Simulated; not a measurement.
SrFeO3:

```
Sr Fe O
1.0
     3.82881    0.00000    0.00000
     0.00000    3.82881    0.00000
     0.00000    0.00000    3.82881
Sr Fe O
1 1 3
Direct
  0.00000 0.00000 0.00000
  0.50000 0.50000 0.50000
  0.50000 0.50000 0.00000
  0.50000 0.00000 0.50000
  0.00000 0.50000 0.50000
```

The cell is a database's computed one.

Base run:

```yaml
Program: an electronic-structure code
Functional: PBEsol
Potentials_or_basis: built-in PAW
Cutoff: "420 eV (not typed: the program's choice for these potentials)"
k_mesh: 5 × 5 × 5
Occupations: fermi-dirac, width 0.05 eV
Spin: collinear spin, random start
Starting_moments: "[0.0, -2.02, 0.0, 0.0, 0.0] μB"
```

Its results: band gap on the k mesh none (metal or under the smearing width); pressure -7.1 GPa.

**Question.** The run is repeated on the same cell with these changes: spin from collinear spin, random start to no spin polarisation. What comes out?

**Answer.** Band gap on the k mesh none (metal or under the smearing width); pressure -11.4 GPa.

Caveats: semilocal functionals often make such compounds metallic where correlation or magnetic order opens a gap, which also shifts bond lengths; the PAW data sets come from PBE, with cores solved anew for the run's functional, which leaves a small shift of forces and pressure; a cell with one magnetic atom can't hold antiferromagnetic order, which such compounds often take (some runs).

Timing: of two timed runs behind this (PBEsol single point; inputs of 5 atoms), the shorter needed 0.98 s of wall time and the longer 2.4 s, on 2 threads of Intel Xeon Platinum 8259CL (Skylake/Cascade Lake). Launch command: `dft run input.yaml --threads 2 --pin off --max-ram 5632MiB --backend cpu --events-out ev --progress --plain --runs-dir out`. The hosts were shared with other jobs. The program was a development build.
